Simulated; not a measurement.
SrAsPt: band structure with r2SCAN

Crystal: SrAsPt.

```xyz
6
Lattice="4.2575 0.0000 0.0000 -2.1288 3.6871 0.0000 0.0000 0.0000 9.0635" Properties=species:S:1:pos:R:3 pbc="T T T"
Pt    2.1288    1.2290    6.7976
Pt    0.0000    2.4581    2.2659
Sr    0.0000    0.0000    0.0000
Sr    0.0000    0.0000    4.5317
As    2.1288    1.2290    2.2659
As    0.0000    2.4581    6.7976
```

The cell is a database's computed one.

| Property | Result |
| --- | --- |
| Program | unnamed code |
| Task | band structure |
| Functional | r2SCAN |
| Potentials or basis | built-in PAW |
| Cutoff | 500 eV (not typed: the program's choice for these potentials) |
| k mesh | 7 × 7 × 3 |
| Occupations | fermi-dirac, width 0.05 eV |
| Spin | no spin polarisation |
| Path | [["G", "M", "K", "G", "A", "L", "H", "A"], ["L", "M"], ["K", "H"]] |
| Points for each segment of the path | 14 |

```yaml
Pressure: -0.1 GPa
Band_gap_on_the_k_mesh: none (metal or under the smearing width)
```

Stress tensor (GPa, compression positive):
```
-0.13  0.00  0.00
 0.00 -0.13  0.00
 0.00  0.00  0.00
```

Levels at the corners of the path, in eV from the Fermi level:
```tsv
point	band 42	band 43	band 44	band 45	band 46	band 47
Γ	1.52	1.52	1.71	2.53	2.53	2.73
M	-0.77	-0.42	-0.28	0.91	2.39	4.06
K	-2.16	-0.10	-0.10	2.03	2.03	3.96
Γ	1.52	1.52	1.71	2.53	2.53	2.73
A	1.51	1.97	1.97	1.97	1.97	3.31
L	-1.06	-0.27	-0.27	1.46	1.46	3.69
H	-2.17	0.15	0.15	1.49	1.49	4.83
A	1.51	1.97	1.97	1.97	1.97	3.31
L	-1.06	-0.27	-0.27	1.46	1.46	3.69
M	-0.77	-0.42	-0.28	0.91	2.39	4.06
K	-2.16	-0.10	-0.10	2.03	2.03	3.96
H	-2.17	0.15	0.15	1.49	1.49	4.83
```

Run time: 24 s on 2 threads of Intel(R) Xeon(R) 6975P-C (Granite Rapids), with other jobs on the host, peak memory 1.1 GiB.

Caveat: spin-orbit coupling is left out, which moves the levels of the heavy elements; the PAW data sets come from PBE, with cores solved anew for the run's functional, which leaves a small shift of forces and pressure.
